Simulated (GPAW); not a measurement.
# W2C (P-3m1) in GPAW: single point with PBE

Aim: the single point of W2C with PBE.

All numbers are computed with GPAW 26.7.0; they aren't measurements. Logs are shortened: lines on timing, memory, paths and dates and some standing lists are left out, and cuts for length are marked. The log counts tension as positive stress, the text compression.

### Step 1. The undisturbed crystal

It takes space group P-3m1 (No. 164, trigonal). The conventional cell has a = 3.070 Å, b = 3.070 Å, c = 4.678 Å, α = 90.00°, β = 90.00°, γ = 120.00°. W (site symmetry 3m) has 3 C at 2.13 Å as nearest neighbours. Around C (site symmetry -3m) lie 6 W at 2.13 Å.

The cell comes from a database or a generator and needn't be the stable form of this composition.

### Step 2. Single point, PBE (atoms moved at random, drawn with an rms of 0.05 Å)

run.py

```python
from ase.dft.bandgap import bandgap
from ase.io import read, write
from ase.units import GPa
from gpaw import GPAW, PW

atoms = read('POSCAR')

calc = GPAW(mode=PW(800),
            xc='PBE',
            kpts={'size': (10, 10, 6), 'gamma': True},
            occupations={'name': 'fermi-dirac', 'width': 0.05},
            nbands=30,
            convergence={'density': 1e-05, 'energy': 1e-05},
            maxiter=150,
            txt='gpaw.txt')
atoms.calc = calc
energy = atoms.get_potential_energy()
forces = atoms.get_forces()
stress = atoms.get_stress()
calc.write('gs.gpw')
write('result.traj', atoms)
print(f'Energy: {energy:.6f} eV')
print('Forces (eV/A):')
print(forces.round(4))
print('Stress (GPa):', (stress / GPa).round(3))
print('Fermi level:', round(calc.get_fermi_level(), 4), 'eV')
print(f'Gap: {bandgap(calc)[0]:.4f} eV, direct: {bandgap(calc, direct=True)[0]:.4f} eV')
```

POSCAR

```
W2C
1.0
    3.0700456420      0.0000000000      0.0000000000
   -1.5350228210      2.6587375167      0.0000000000
    0.0000000000      0.0000000000      4.6784280000
W C
2 1
Direct
    0.6757660000      0.3456040000      0.2477720000
    0.3175570000      0.6562590000      0.7435470000
   -0.0001220000      0.0036770000     -0.0013640000
```

Potentials or basis: GPAW PAW data sets (gpaw-data 1.2.1), pw.

The run is started by

```console
> OMP_NUM_THREADS=1 python run.py
```

gpaw.txt:

```text
__  _  _
 | _ |_)|_||  |
 |__||  | ||/\| - 26.7.0

Input parameters:
  mode=PW(ecut=800.0),
  convergence={'density': 1e-05, 'energy': 1e-05},
  kpts=MonkhorstPack(size=(10, 10, 6), gamma=True),
  maxiter=150,
  nbands=30,
  occupations=Occupations(name='fermi-dirac', width=0.05),
  xc=XC(name='PBE')

Diagonalizing LCAO Hamiltonian
Converting LCAO to pw mode

         W

            W

       C

Atoms  # Å, Bohr magnetons
|   | symbol |         x |        y |         z |    initial magnetic moments |
|---|--------|-----------|----------|-----------|-----------------------------|
| 0 |      W |  1.544122 | 0.918870 |  1.159183 | ( 0.0000,  0.0000,  0.0000) |
| 1 |      W | -0.032458 | 1.744820 |  3.478631 | ( 0.0000,  0.0000,  0.0000) |
| 2 |      C | -0.006019 | 0.009776 | -0.006381 | ( 0.0000,  0.0000,  0.0000) |

Unit cell  # Å
| periodic |         x |        y |        z |  lengths |     angles |
|----------|-----------|----------|----------|----------|------------|
|      yes |  3.070046 | 0.000000 | 0.000000 | 3.070046 |  90.000000 |
|      yes | -1.535023 | 2.658738 | 0.000000 | 3.070046 |  90.000000 |
|      yes |  0.000000 | 0.000000 | 4.678428 | 4.678428 | 120.000000 |

Number of symmetries: 1
Symmetry operations  # r_c * U_cc + t_c -> r_c
|   | kind |            matrix            |
|---|------|------------------------------|
| 0 |  E   |  1, 0, 0,  0, 1, 0,  0, 0, 1 |

BZ-sampling:
  Number of BZ points: 600
  Number of IBZ points: 304

  Monkhorst-Pack size: [10, 10, 6]
  Monkhorst-Pack shift: [0.05, 0.05, 0.08333333333333333]

K-points  # in reciprocal-cell coordinates
|     |                                coordinates |     weight |
|-----|--------------------------------------------|------------|
|   0 | (  0.00000000,   0.00000000,   0.00000000) | 0.00166667 |
|   1 | (  0.00000000,   0.00000000,   0.16666667) | 0.00333333 |
|   2 | (  0.00000000,   0.00000000,   0.33333333) | 0.00333333 |
|   3 | (  0.00000000,   0.00000000,   0.50000000) | 0.00166667 |
|   4 | (  0.00000000,   0.10000000,  -0.33333333) | 0.00333333 |
|   5 | (  0.00000000,   0.10000000,  -0.16666667) | 0.00333333 |
|   6 | (  0.00000000,   0.10000000,   0.00000000) | 0.00333333 |
|   7 | (  0.00000000,   0.10000000,   0.16666667) | 0.00333333 |
|   8 | (  0.00000000,   0.10000000,   0.33333333) | 0.00333333 |
|   9 | (  0.00000000,   0.10000000,   0.50000000) | 0.00333333 |
| ... |                                            |            |
| 303 | (  0.50000000,   0.50000000,   0.50000000) | 0.00166667 |

Plane wave coefficients: 1980
Cutoff: 800.0 eV

Spin-components: 1 (collinear spins)
Bands:           30
Projectors:      17
Spin-degeneracy: 2
Datatype:        complex128

Density:
  Valence electrons: 32.0
  Components: 1
  Grid points: [21 21 32]
  Charge: 0.0  # |e|

Potential:
  Grid points: [21 21 32]

species:
  W:
    name:    Tungsten
    Z:       74.0
    valence: 14
    core:    60
    charge:  0.0  # [|e|]
    compensation charges:
      type: gauss
      rc: 0.40  # [Å]
      lmax: 2
    cutoffs:
      filter: 2.36  # [Å]
      core: 3.02  # [Å]
    projectors
    | kind |    occ | energy [eV] | rcut [Å] |
    |------|--------|-------------|----------|
    |   5s |  2.000 |     -78.830 |    1.344 |
    |   6s |  2.000 |      -5.697 |    1.344 |
    |   5p |  6.000 |     -43.233 |    1.355 |
    |   6p |  0.000 |      -1.367 |    1.355 |
    |   5d |  4.000 |      -4.494 |    1.228 |
    |    d |        |      22.717 |    1.228 |

    Using partial waves for W as LCAO basis

  C:
    name:    Carbon
    Z:       6.0
    valence: 4
    core:    2
    charge:  0.0  # [|e|]
    compensation charges:
      type: gauss
      rc: 0.20  # [Å]
      lmax: 2
    cutoffs:
      filter: 1.14  # [Å]
      core: 1.14  # [Å]
    projectors
    | kind |    occ | energy [eV] | rcut [Å] |
    |------|--------|-------------|----------|
    |   2s |  2.000 |     -13.751 |    0.635 |
    |   2p |  2.000 |      -5.284 |    0.635 |
    |    s |        |      13.461 |    0.635 |
    |    p |        |      21.927 |    0.635 |
    |    d |        |       0.000 |    0.635 |

    Using partial waves for C as LCAO basis

Reference energy: -878570.971426  # eV

eigensolver:
  PPCG
  Converge bands: occupied
  niter=2

density mixing:
  MSR1-Mixer
  Pratt-step length: 0.05
  Maximum mixing coefficient: 0.75
  Old densities: 10
  SVD Regularization: 0.005
  Good broyden scale: 1.0
  Trust region scale: 1.0
  Backstep threshold: 4.0
  History deletion threshold: 6.0
  Fourier metric: weight=20.0, sigma=0.015

occupation numbers:
  Fermi-Dirac:
    width: 0.0500  # eV

poisson solver:
  ecut: 6400.0  # eV

xc functional:
  name: PBE with 2 nearest neighbor stencil

convergence criteria:
- Maximum integral of absolute [dens]ity change: 1e-05 electrons / valence electron
- Maximum [total energy] change in last 3 cyles: 1e-05 eV / valence electron
- Maximum integral of absolute [eigenst]ate change: 4e-08 eV^2 / valence electron
maximum number of iterations: 150

SCF iterations
|iter     | |      energy | eigst |  dens |
|---------|-|-------------|-------|-------|
|iter:   1| |  -34.160750 | +0.06 |       |
|iter:   2| |  -33.559295 | -2.54 | -1.05 |
|iter:   3| |  -32.240457 | -1.61 | -1.10 |
|iter:   4| |  -32.249107 | -2.95 | -1.73 |
|iter:   5| |  -32.268084 | -3.43 | -1.99 |
|iter:   6| |  -32.256810 | -3.73 | -2.03 |
|iter:   7| |  -32.256251 | -4.46 | -2.49 |
|iter:   8| |  -32.256262 | -6.00 | -3.43 |
|iter:   9| |  -32.256262c| -7.58c| -4.06 |
|iter:  10| |  -32.256262c| -8.17c| -4.54 |
|iter:  11| |  -32.256262c| -9.48c| -5.62c|

Converged in 11 steps
Energy contributions relative to reference atoms: (reference = -878570.971426)

Energy contributions:
  Kinetic:          18.248233
  Coulomb:         -21.736331
  Zero:              0.018012
  External:          0.000000
  Xc:              -28.778096
  Entropy:          -0.016161
  Spinorbit:         0.000000
  ----------------------------
  Free energy:     -32.264343
  Extrapolated:    -32.256262

dipole moment: (8.947988, -5.166779, 9.004730)  # |e|*Ang

Fermi level: 14.459
Eigenvalues  # (at kpt = [0.000, 0.000, 0.000])
| band index |      eig [eV] | occ [0-2] |
|------------|---------------|-----------|
|          0 |       -60.108 |     2.000 |
|        ... |               |           |
|         10 |         9.002 |     2.000 |
|         11 |         9.051 |     2.000 |
|         12 |        10.539 |     2.000 |
|         13 |        12.866 |     2.000 |
|         14 |        13.121 |     2.000 |
|         15 |        13.244 |     2.000 |
[... 8 lines left out ...]
|         24 |        24.857 |     0.000 |
|         25 |        28.093 |     0.000 |
|        ... |               |           |
|         29 |        33.797 |     0.000 |

No gap
No difference between direct/indirect transitions

Forces  # eV/Ang
|        x |        y |        z |
|----------|----------|----------|
| -0.11942 | -0.23457 |  0.38194 |  # W    0
|  0.19053 |  0.34788 | -0.16039 |  # W    1
| -0.07109 | -0.11333 | -0.22153 |  # C    2

Stress tensor  # eV/Ang^3
|        x |        y |        z |
|----------|----------|----------|
| 0.015292 | 0.003466 | 0.007801 |
| 0.003466 | 0.003365 | 0.013081 |
| 0.007801 | 0.013081 | 0.002299 |

# Writing to gs.gpw (mode='')
```

Wall time 6.1 min (1 thread of Arm Neoverse V1, shared host); peak memory 0.57 GiB.

What came out:

| Quantity | Value |
| --- | --- |
| Free energy | -32.2643 eV |
| Pressure | -1.1 GPa |
| Largest force | 0.464 eV/Å |
| Band gap on the k mesh | none (metal or under the smearing width) |

Forces in eV/Å, atoms in the order of the input:
```
W   -0.119 -0.235  0.382
W    0.191  0.348 -0.160
C   -0.071 -0.113 -0.222
```
